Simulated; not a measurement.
**Coordination and 2H quadrupole coupling in Rb3MgH5**

Cell: a Materials Project structure (computed, not necessarily an observed phase).

Space group I4/mcm (No. 140); a = 8.0247, c = 12.3238 Å.

```
site  Wyckoff  site symmetry       x       y       z
 Rb1       8h           m.2m  0.6856  0.1856  0.0000
 Rb5       4a            422  0.0000  0.0000  0.2500
  Mg       4b           -42m  0.5000  0.0000  0.2500
  H9      16l            ..m  0.6291  0.1291  0.3419
 H17       4c          4/m..  0.0000  0.0000  0.5000
```

One atom of each set is listed; the run and its k-mesh use a cell of 18 atoms with edges of 8.38, 8.38, 8.38 Å.

Computed with an electronic-structure code: DFT, PBE, plane waves and PAW, scalar-relativistic, 420 eV cutoff, Γ-centred 5×5×5 k-points, Fermi–Dirac smearing 0.02 eV.

Q(2H) = 2.858 mb.

(1) Order the H environments from the weakest to the strongest quadrupole coupling.
A. H9: 1 Mg at 1.85 Å; also 5 Rb at 2.87–3.35 Å
B. H17: 6 Rb at 2.93–3.08 Å

Results:

(1) B (0.002 MHz, η = 0.00), A (0.033 MHz, η = 0.03).

An axis of threefold or higher order runs through H17, so V_zz lies along it and η is zero. At H9 V_zz points along its bond to Mg (within 1°).

Without spin–orbit coupling (the program notes it for Rb) the gradients can shift by some per cent, and by up to a factor of two, as the program warns.

The run behind this (18 atoms in its input) needed 26 s of wall time on one thread of Arm Neoverse V2. Launch command: `dft run input.yaml --threads 1 --pin off --max-ram 2560MiB --backend cpu --events-out ev --progress --plain --runs-dir out`. The host was shared with other jobs. The program was a development build.
